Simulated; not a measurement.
Crystal: Ti2Te2P.

```
Te Ti P
1.0
     1.82518    1.05377    9.94446
    -1.82518    1.05377    9.94446
     0.00000   -2.10754    9.94446
Te Ti P
2 2 1
Direct
  0.77175 0.77175 0.77175
  0.22825 0.22825 0.22825
  0.37784 0.37784 0.37784
  0.62216 0.62216 0.62216
  0.00000 0.00000 0.00000
```

The cell is a database's computed one.

Program: an electronic-structure code. Alike in all runs: potentials or basis built-in PAW; no spin polarisation; cell as given; cutoff (eV) 420; smearing fermi-dirac 0.05 eV.

**Question.** Order these runs on this cell by their pressure, lowest first.
A. level PBEsol+U; U Ti d U = 3 eV; k mesh 6 × 6 × 6; hubbard projectors ortho-atomic (the default); double counting fll (the default)
B. level PBEsol+U; U Ti d U = 8 eV; k mesh 6 × 6 × 6; hubbard projectors ortho-atomic (the default); double counting fll (the default)
C. level PBEsol+U; U Ti d U = 5 eV; k mesh 6 × 6 × 6; hubbard projectors ortho-atomic (the default); double counting fll (the default)
D. level PBEsol; k mesh 8 × 8 × 8; points for each segment of the path 14

**Answer.** D (-3.2 GPa), A (-0.9 GPa), C (0.8 GPa), B (10.6 GPa).

Caveats: the PAW data sets come from PBE, with cores solved anew for the run's functional, which leaves a small shift of forces and pressure; U without spin polarisation on a metal has little footing (some runs); the U is typed as a test and isn't derived for this compound (some runs).

Not every run made on this cell is shown here.

Wall-clock times with 5 atoms in the input: PBEsol+U single point (3 runs), 8.7 to 14 s each on 2 threads of Arm Neoverse V1; PBEsol band structure, 32 s on one thread of Intel Xeon at 2.3 GHz. Launch command of the longest: `dft run input.yaml --threads 1 --pin off --max-ram 3584MiB --backend cpu --events-out ev --progress --plain --runs-dir out`. The times give a sense of scale, and aren't a controlled comparison. The hosts were shared, and the program was a development build.
